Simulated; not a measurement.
BPO₄: levels and charges under dearer methods

A database entry relaxed whole under r2SCAN at zero pressure (P3_121, No. 152):

```xyz
18
Lattice="4.4751 0.0000 0.0000 -2.2376 3.8756 0.0000 0.0000 0.0000 9.9383" Properties=species:S:1:pos:R:3 pbc="T T T"
B     2.0860    0.0000    3.3128
B    -1.0430    1.8065    6.6255
B     1.1946    2.0690    0.0000
P     2.0820    0.0000    8.2819
P    -1.0410    1.8030    1.6564
P     1.1966    2.0725    4.9691
O     1.1808    1.0925    8.8474
O     2.9386    0.4763    2.2219
O     2.5933    2.3067    5.5346
O     0.3558    1.5688    1.0909
O    -1.0568    2.7830    7.7164
O     0.7010    3.3993    4.4037
O     1.2136    1.0502    3.8299
O     2.9588    0.5259    7.1427
O     2.5403    2.2994    0.5172
O     0.3027    1.5761    6.1083
O    -1.0239    2.8253    2.7956
O     0.7212    3.3497    9.4211
```

Its volume is 9.58 Å³ an atom, +1.0 % against the entry's 9.48, a cell as deposited in COD (2004).

Single points on this cell with plane-wave PAW DFT (r2SCAN 500 eV, hybrids 420 eV; fermi-dirac occupations of width 0.020 eV; no moments): r2SCAN on a 6×6×4 Γ-centred mesh; HSE06 on a 6×6×2 Γ-centred mesh; PBE0 on a 6×6×2 Γ-centred mesh.

Problem. What does each level give for gap and charges?

Solution. The runs give:

```json
{"level": "r2SCAN", "gap (eV), or kind": "8.06", "pressure (GPa)": "0.0", "Bader charge of B (e)": "+2.48", "Bader charge of P (e)": "+3.95", "Bader charge of O (e)": "-1.61"}
{"level": "HSE06", "gap (eV), or kind": "9.35", "pressure (GPa)": "-0.8", "Bader charge of B (e)": "+2.46", "Bader charge of P (e)": "+3.94", "Bader charge of O (e)": "-1.60"}
{"level": "PBE0", "gap (eV), or kind": "10.11", "pressure (GPa)": "-0.9", "Bader charge of B (e)": "+2.46", "Bader charge of P (e)": "+3.94", "Bader charge of O (e)": "-1.60"}
```

Under r2SCAN the gap is 8.06 eV, over mesh and band path. HSE06 moves it by +1.28 eV and PBE0 by +2.05 eV; PBE0 keeps its exact exchange at long range, which widens the gap over HSE06's by 0.77 eV on their common mesh.

Caveats: the relaxation kept the start's symmetry; HSE06 is read on its mesh and at the zone's corners, PBE0 on its mesh alone; hybrid pressures are good to a few tenths of a GPa; pressure is positive in compression.

Run times: 4 timed runs behind this (inputs of 18 atoms) took 24 s to 2.7 min of wall time each, on 6 threads of Intel Xeon Platinum 8488C (Sapphire Rapids). Launch command: `dft run input.yaml --threads 6 --pin off --max-ram 14336MiB --backend cpu --events-out ev --progress --plain --runs-dir out`. The hosts were shared with other jobs. The program was a development build.
